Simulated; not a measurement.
Cs2PtI6: reading a single point

```
I Cs Pt
1.0
     0.00000    5.64120    5.64120
     5.64120    0.00000    5.64120
     5.64120    5.64120    0.00000
I Cs Pt
6 2 1
Cartesian
  2.6547 5.6412 5.6412
  5.6412 2.6547 5.6412
  8.6276 5.6412 5.6412
  5.6412 8.6276 5.6412
  5.6412 5.6412 2.6547
  5.6412 5.6412 8.6276
  2.8206 2.8206 2.8206
  8.4618 8.4618 8.4618
  0.0000 0.0000 0.0000
```

Method: PBE, no spin polarisation; PAW, plane waves to 420 eV, 5×5×5 Γ-centred mesh, fermi-dirac occupations (width 0.1 eV), atoms fixed.

- Stress: The pressure is 2.5 GPa (compression positive), so with the atoms held at these fractions the cell would first expand.
- Band edges: Within 0.7 eV of the edges, the states project mainly on I p (96 %) below the gap and on I p (65 %) and Pt d (29 %) above it.
- Charges: Bader charges in e: Cs +0.80, Pt +0.06, I -0.28. In the mean Cs gives up most and I takes most.
- Formation energy: -0.81 eV an atom against the elements' usual phases (free molecules for gases, crystals otherwise, with no correction for O₂ or N₂), so it is bound against them; other compounds may still compete. Relaxing would lower it.
- Contacts: I–Pt at 2.65 Å: least valence density 0.51 e/Å³ and ELF 0.44 there. Cs–I at 3.99 Å: least valence density 0.05 e/Å³ and ELF 0.04 there, a closed-shell (ionic or weak) contact. These are pseudo-fields; inside the PAW spheres they differ from the all-electron ones.
- Electronic structure: The gap is 0.50 eV, indirect (the least direct gap found is 0.54 eV).
- Forces: The largest is on I6 (and as large on other atoms): 0.53 eV/Å, components (0.00, 0.00, -0.53). It makes 180° with the line to a nearest neighbour, Pt9 at 2.65 Å, pointing away from it.

Origin: a database entry at a rescaled volume. Caveats: no spin-orbit coupling, which can shift this gap by tenths of an eV.

Time and hardware: the run behind this (9 atoms in its input) took 2.1 min (wall time) on one thread (processor not recorded). The program was a development build.
